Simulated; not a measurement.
# TiPd: the crystal squeezed far

The task here is to estimate one member of a computed series from the others.

Program: an electronic-structure code. Level of theory: DFT, PBE, PAW with the program's default frozen-core files, scalar-relativistic. These are calculated values, not measurements.

1 further run of the same task is left out (it didn't finish).

### The system as given

Symmetry: P4/mmm, No. 123, tetragonal system. The conventional cell has a = 2.815 Å, b = 2.815 Å, c = 3.866 Å, α = 90.00°, β = 90.00°, γ = 90.00°. Ti (site symmetry 4/mmm) has 8 Pd at 2.77 Å and 4 Ti at 2.81 Å as nearest neighbours. Pd (site symmetry 4/mmm) is surrounded by 8 Ti at 2.77 Å and 4 Pd at 2.81 Å.

Structure file:

```cif
data_structure
_symmetry_space_group_name_H-M 'P 1'
_symmetry_Int_Tables_number 1
_cell_length_a 2.8147
_cell_length_b 2.8147
_cell_length_c 3.8658
_cell_angle_alpha 90.000
_cell_angle_beta 90.000
_cell_angle_gamma 90.000
_cell_volume 30.63
loop_
_atom_site_label
_atom_site_type_symbol
_atom_site_fract_x
_atom_site_fract_y
_atom_site_fract_z
_atom_site_occupancy
Ti1 Ti 0.00000 0.00000 0.00000 1
Pd1 Pd 0.50000 0.50000 0.50000 1
```

Whether this phase is the stable one at these pressures isn't tested.

Atoms are numbered in the order of the input: Ti1, Pd2.

Set-up of the first run:

Contents of input.yaml:

```yaml
crystal:
  lattice:
    - [2.81470904, 0.0, 0.0]
    - [0.0, 2.81470904, 0.0]
    - [0.0, 0.0, 3.86576424]
  atoms:
    - { symbol: Ti, position: [0.0, 0.0, 0.0] }
    - { symbol: Pd, position: [0.5, 0.5, 0.5] }
kpoints:
  mp_grid: { grid: [13, 13, 9] }
  band_path:
    path:
      - [0.0, 0.0, 0.0]
      - [0.0, 0.5, 0.0]
      - [0.5, 0.5, 0.0]
      - [0.0, 0.0, 0.0]
      - [0.0, 0.0, 0.5]
      - [0.0, 0.5, 0.5]
      - [0.5, 0.5, 0.5]
      - [0.0, 0.0, 0.5]
      - [0.0, 0.5, 0.0]
    npoints: 6
scf:
  occupations: { method: fermi_dirac, width: 0.05 }
hamiltonian:
  xc: pbe
  pseudopotentials: { kind: paw }
output:
  forces: true
  stress: true
  eigenvalues: true
  efg: { contact_densities: true }
  populations: true
  write_density: true
  write_potential: true
  elf: true
  volumetric_format: npy
```

Started as:

```
dft run input.yaml --threads 1 --pin off --max-ram 2048MiB --backend cpu --events-out ev --progress --plain --runs-dir out
```

Steps of the session up to this table: Volume scaled by 1, PAW; Volume scaled by 0.75, PAW; Volume scaled by 0.7, PAW; Volume scaled by 0.65, PAW.

One of the session's tables, all rows but one given; the rest of the session is left out.

```
method  volume over the first  volume (Å³/atom)  pressure (GPa)
   PAW                      1            15.313            3.13
   PAW                   0.75                 ?               ?
   PAW                    0.7            10.719          135.59
   PAW                   0.65             9.954          190.09
```

**Question.** Estimate the row for PAW, 0.75.

**Answer.** volume (Å³/atom): 11.485; pressure (GPa): 95.37. In the column «volume (Å³/atom)» it lies between PAW, 0.7 (10.719) and PAW, 1 (15.313).

Limits of these values: Warnings in the runs' records: gradients without spin orbit.

Cost: 4 timed runs behind this (inputs of 2 atoms) took 6.1 to 8 s of wall time each, on one thread of Intel Xeon Platinum 8259CL (Skylake/Cascade Lake). The hosts were shared, and the program was a development build.
